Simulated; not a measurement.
HoHg:

```xyz
2
Lattice="3.6460 0.0000 0.0000 0.0000 3.6460 0.0000 0.0000 0.0000 3.6460" Properties=species:S:1:pos:R:3 pbc="T T T"
Hg    0.0000    0.0000    0.0000
Ho    1.8230    1.8230    1.8230
```

Alike in all runs: program unnamed; functional PBE; potentials or basis built-in PAW; cutoff 420 eV (not typed: the program's choice for these potentials); k mesh 6 × 6 × 6; occupations fermi-dirac, width 0.05 eV.

**Question.** Only the start or the spin constraint differs. Which run ends lowest in energy?
A. collinear spin, ferromagnetic start of up to 1 μB; fixed moment 1
B. collinear spin, ferromagnetic start of up to 3 μB; fixed moment 3
C. collinear spin, ferromagnetic start of up to 6 μB; fixed moment 6
D. collinear spin, ferromagnetic start of up to 4 μB; fixed moment 4
E. collinear spin, ferromagnetic start of up to 5 μB; fixed moment 5
F. collinear spin, ferromagnetic start of up to 2 μB; fixed moment 2

**Answer.** B.

```csv
start,free energy over the lowest (meV/atom),net moment (μB),site or absolute moments (μB),gap
"collinear spin, program default start; fixed moment 0",1214.5,0.00,-,-
"collinear spin, ferromagnetic start of up to 3 μB; fixed moment 3",0.0,3.00,Hg -0.10; Ho +3.31,-
"collinear spin, ferromagnetic start of up to 2 μB; fixed moment 2",435.6,2.00,Hg -0.28; Ho +2.97,-
"collinear spin, ferromagnetic start of up to 6 μB; fixed moment 6",746.1,6.00,Hg +0.38; Ho +4.49,-
"collinear spin, ferromagnetic start of up to 8 μB; fixed moment 8",2622.4,8.00,Hg +0.66; Ho +5.68,-
"collinear spin, ferromagnetic start of up to 1 μB; fixed moment 1",697.3,1.00,Hg -0.33; Ho +2.19,-
"collinear spin, ferromagnetic start of up to 4 μB; fixed moment 4",27.5,4.00,Hg +0.09; Ho +3.66,-
"collinear spin, ferromagnetic start of up to 5 μB; fixed moment 5",278.4,5.00,Hg +0.22; Ho +4.09,-
```

All polarised runs hold their moment fixed, so the table maps the energy against it. A still lower state may exist.

Caveats: the magnetic or orbital state may not be the lowest; the total moment is fixed, so each spin has its own Fermi level; without U or exact exchange the f levels are misplaced, which can close gaps and shift moments and volumes.

Time and hardware: 8 timed runs behind this (PBE single point; inputs of 2 atoms) took 2.4 to 4.5 s of wall time each (median 3.5 s), on 2 threads of Arm Neoverse V2. Launch command: `dft run input.yaml --threads 2 --pin off --max-ram 5632MiB --backend cpu --events-out ev --progress --plain --runs-dir out`. The hosts were shared, and the program was a development build.
